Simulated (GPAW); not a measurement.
Runs of GPAW 26.7.0 on TaS2. Symmetry: P6_3/mmc, No. 194, hexagonal system. The conventional cell has a = 3.339 Å, b = 3.339 Å, c = 12.551 Å, α = 90.00°, β = 90.00°, γ = 120.00°. Ta (site symmetry -6m2) is surrounded by 6 S at 2.47 Å. S (site symmetry 3m) is surrounded by 3 Ta at 2.47 Å. The cell is a database's computed one.

```tsv
task	level	potentials or basis	spin	cell	band path	band points	data set	optimizer	fmax	gap on the mesh (eV)	pressure (GPa)	relaxed volume (Å³/atom)	largest force (eV/Å)
band structure	LDA	JTH PAW 2.0, LDA, pw	off	as given	GMKGALHA,LM,KH	80	S jth, Ta jth	-	-	-	-5.7	-	(a)
relaxation of cell and atoms	WC	PAW data sets generated in the run's folder for this functional, pw	off	relaxed	-	-	-	BFGS	0.02 eV/Å	none	0.0	18.82	-
band structure	BLYP	PAW data sets generated in the run's folder for this functional, pw	SOC, no magnetisation	as given	GMKGALHA,LM,KH	60	-	-	-	-	6.6	-	0.51
relaxation of cell and atoms	BLYP	PAW data sets generated in the run's folder for this functional, pw	off	relaxed	-	-	-	LBFGS	0.01 eV/Å	none	0.0	29.47	-
band structure	rSCAN	GPAW PAW data sets (gpaw-data 1.2.1), pw	SOC, no magnetisation	as given	GMKGALHA,LM,KH	60	-	-	-	-	(b)	-	0.02
```

Alike in all rows: k mesh 6 × 6 × 2; cutoff (eV) 600; smearing fermi-dirac 0.05 eV; the mesh is coarse, so values aren't converged.

Q: Estimate the missing entries.

A: (a) 0.25; (b) -0.3.

Caveats: all runs use coarse meshes; the real-space grid changes only in steps as the cell moves (some runs); this functional lacks dispersion, which binds the layers, so the pressure and a relaxed spacing across them are unreliable (some runs); spin-orbit coupling was added after a scalar SCF, so levels and gaps hold it while energy, forces, pressure and moments don't (some runs); this program's spin-orbit splittings come out too wide for heavy elements (some runs); the program truncates these outside data sets (some runs); spin-orbit coupling is left out, which moves the levels of the heavy elements (some runs); the volume moved by over 15 % at a fixed basis, so the end points are rough (some runs).

A k mesh can miss the band edges, and rows without SOC leave out spin-orbit coupling on Ta.

A gap of «none» marks a metal or a gap under the smearing width.

Wall time of the runs with 6 atoms in the input: BLYP band structure, 2.6 min; rSCAN band structure, 3.7 min; LDA band structure, 4.2 min; WC cell relaxation, 8.3 min; BLYP cell relaxation, 18 min. They ran on one thread of Arm Neoverse V2 or Intel Xeon 6975P-C (Granite Rapids). The times give a sense of scale, and aren't a controlled comparison. The hosts were shared with other jobs, which can slow a run.
